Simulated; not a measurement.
The following input was run with an electronic-structure code.

```yaml
crystal:
  lattice:
    - [3.9659092811, 0.0, 0.0]
    - [0.0, 3.9659092811, 0.0]
    - [0.0, 0.0, 3.9659092811]
  atoms:
    - { symbol: Sn, position: [0.0, 0.0, 0.0] }
    - { symbol: Pt, position: [0.0, 0.5, 0.5] }
    - { symbol: Pt, position: [0.5, 0.0, 0.5] }
    - { symbol: Pt, position: [0.5, 0.5, 0.0] }
basis:
  ecutwfc: 420
kpoints:
  mp_grid: { grid: [10, 10, 10] }
hamiltonian:
  xc: pbesol
scf:
  occupations: { method: gaussian, width: 0.1 }
output:
  forces: true
  stress: true
  eigenvalues: true
```

Run as
```bash
dft run input.yaml --threads 1 --pin off --max-ram 2560MiB --backend cpu --events-out ev --progress --plain --runs-dir out
```

The calculation used an electronic-structure code, DFT PBEsol, scalar-relativistic, plane waves, PAW.

Abridged output (iterations and final results):

```
SCF iter   1: F=—  HF=-43102.780839 eV  |F-HF|=—  |Δ(HF+E_count)|=         —  Δρ=5.18e-3  dr2=1.04e-2  ethr=1.77e-3  ⟨swp⟩=6.3  Hψ=8786  notcnv=0  defer=2
SCF iter   2: F=—  HF=-43102.778674 eV  |F-HF|=—  |Δ(HF+E_count)|=   2.17e-3  Δρ=2.73e-3  dr2=2.89e-3  ethr=1.52e-5  ⟨swp⟩=2.8  Hψ=4029  notcnv=0  defer=2
SCF iter   3: F=—  HF=-43102.777977 eV  |F-HF|=—  |Δ(HF+E_count)|=   6.97e-4  Δρ=5.06e-4  dr2=2.23e-4  ethr=4.25e-6  ⟨swp⟩=2.1  Hψ=3296  notcnv=0  defer=4
SCF iter   4: F=—  HF=-43102.777922 eV  |F-HF|=—  |Δ(HF+E_count)|=   5.44e-5  Δρ=1.29e-4  dr2=2.18e-5  ethr=3.29e-7  ⟨swp⟩=2.3  Hψ=2838  notcnv=0  defer=4
SCF iter   5: F=—  HF=-43102.777932 eV  |F-HF|=—  |Δ(HF+E_count)|=   9.83e-6  Δρ=3.64e-5  dr2=1.31e-6  ethr=3.20e-8  ⟨swp⟩=2.1  Hψ=3007  notcnv=0  defer=4
SCF iter   6: F=-43102.777932 eV  HF=-43102.777932 eV  |F-HF|=8.75e-9  |Δ(HF+E_count)|=   4.35e-7  Δρ=6.95e-6  dr2=2.72e-8  ethr=1.47e-10  ⟨swp⟩=7.2  Hψ=10798  notcnv=0
SCF 1 converged in 6 iterations: F = -43102.777932 eV  dr2 = 2.72e-8
SCF converged after 6 iterations
Free energy (F): -43102.777932 eV
Harris-Foulkes:  -43102.777932 eV  (|F-HF|=8.75e-9)
Internal energy: -43102.772797 eV  (E = F + TS)
E sigma→0 (E₀):  -43102.775364 eV
Entropy (-TS):   -0.005134 eV (-1.284 meV/atom)
Fermi energy:    22.297321 eV
--- Per-component energies (eV) ---
  E_band       = -387.834148
  E_kinetic    = 2112.743899
  E_local      = -5049.902138  (includes V_loc(G=0)·N_el)
  E_nonlocal   = 581.074642
  E_hartree    = 2107.234417
  E_xc         = -1163.263241
  E_vxc        = -1008.620699  (∫ρ·V_xc dr)
  E_paw        = -32020.735194  (= ΣΔE_a)
  E_vpaw       = -1237.591570  (= ΣTr[D̂ρ^β])
  E_aug_tail   = 0.000569  (compensation charges beyond the density's cutoff)
  E_ewald      = -9671.071536
  E_core_change = 1.145783  (= ΣΔE_core)
  E_smearing   = -0.005134  (= −TS)
--- Forces (eV/Å), atoms counted from 1 ---
  atom   1  Sn     0.00000000     0.00000000     0.00000000
  atom   2  Pt     0.00000000     0.00000000     0.00000000
  atom   3  Pt     0.00000000     0.00000000     0.00000000
  atom   4  Pt     0.00000000     0.00000000     0.00000000
--- Stress (GPa, compression-positive) ---
        7.560218       0.000000       0.000000
        0.000000       7.560218       0.000000
        0.000000       0.000000       7.560218
  P = ⅓ Tr σ = 7.5602 GPa (75.602 kbar)
--- Band table (eV; the first three rows and the last of 56) ---
  k-point 0: bands = ["-76.3005", "-76.2719", "-76.2719", "-30.6551", "-30.6551", "-30.6551", "-30.5059", "-30.5059", "-30.5059", "-30.3553", "-30.3553", "-30.3553", "0.3122", "0.3122", "0.3296", "0.3296", "0.3296", "9.9283", "14.8183", "16.2838", "16.2838", "16.3668", "16.3668", "16.3668", "19.5561", "19.5561", "19.5561", "20.9009", "20.9009", "20.9009", "21.0094", "21.0094", "21.8898", "22.4558", "22.4558", "22.4558", "25.4593", "28.7485", "28.7485", "30.0865", "30.0865"]
  k-point 1: bands = ["-76.2998", "-76.2725", "-76.2719", "-30.6512", "-30.6512", "-30.6488", "-30.5070", "-30.5070", "-30.5062", "-30.3624", "-30.3582", "-30.3582", "0.3141", "0.3170", "0.3299", "0.3314", "0.3314", "10.0450", "14.8946", "16.1913", "16.3852", "16.3949", "16.4019", "16.4019", "19.2784", "19.2784", "19.5001", "20.3224", "21.0031", "21.0038", "21.0038", "21.0308", "21.7732", "22.4562", "22.6263", "22.6263", "25.7132", "28.4434", "28.7195", "30.1828", "30.1828"]
  k-point 2: bands = ["-76.2981", "-76.2743", "-76.2719", "-30.6401", "-30.6401", "-30.6307", "-30.5104", "-30.5104", "-30.5070", "-30.3828", "-30.3662", "-30.3662", "0.3190", "0.3296", "0.3308", "0.3362", "0.3362", "10.3887", "15.0660", "15.9001", "16.4731", "16.4927", "16.4927", "16.6799", "18.8369", "18.8369", "19.3502", "19.4855", "20.7450", "20.8255", "20.8255", "20.9595", "21.4578", "22.4571", "23.3116", "23.3116", "25.5243", "28.6407", "28.9765", "30.0948", "30.0948"]
  k-point 55: bands = ["-76.2813", "-76.2813", "-76.2813", "-30.7062", "-30.6528", "-30.6528", "-30.6528", "-30.4060", "-30.4060", "-30.4060", "-30.3431", "-30.3431", "0.3112", "0.3112", "0.3112", "0.3824", "0.3824", "12.3633", "15.6502", "15.6502", "15.6502", "18.1305", "18.1305", "18.1305", "18.5809", "18.5809", "18.5809", "19.5554", "19.5554", "19.5554", "20.1188", "20.1188", "21.3713", "21.9783", "21.9783", "21.9783", "23.3520", "26.0696", "26.0696", "26.0696", "34.6120"]
```

The calculation finished and met its thresholds.

The run took 16 s on 1 thread of Intel(R) Xeon(R) Processor @ 2.50GHz (Skylake/Cascade Lake) (shared host), peak memory 0.42 GiB.

Spin–orbit coupling is left out, which can shift energies with elements as heavy as these.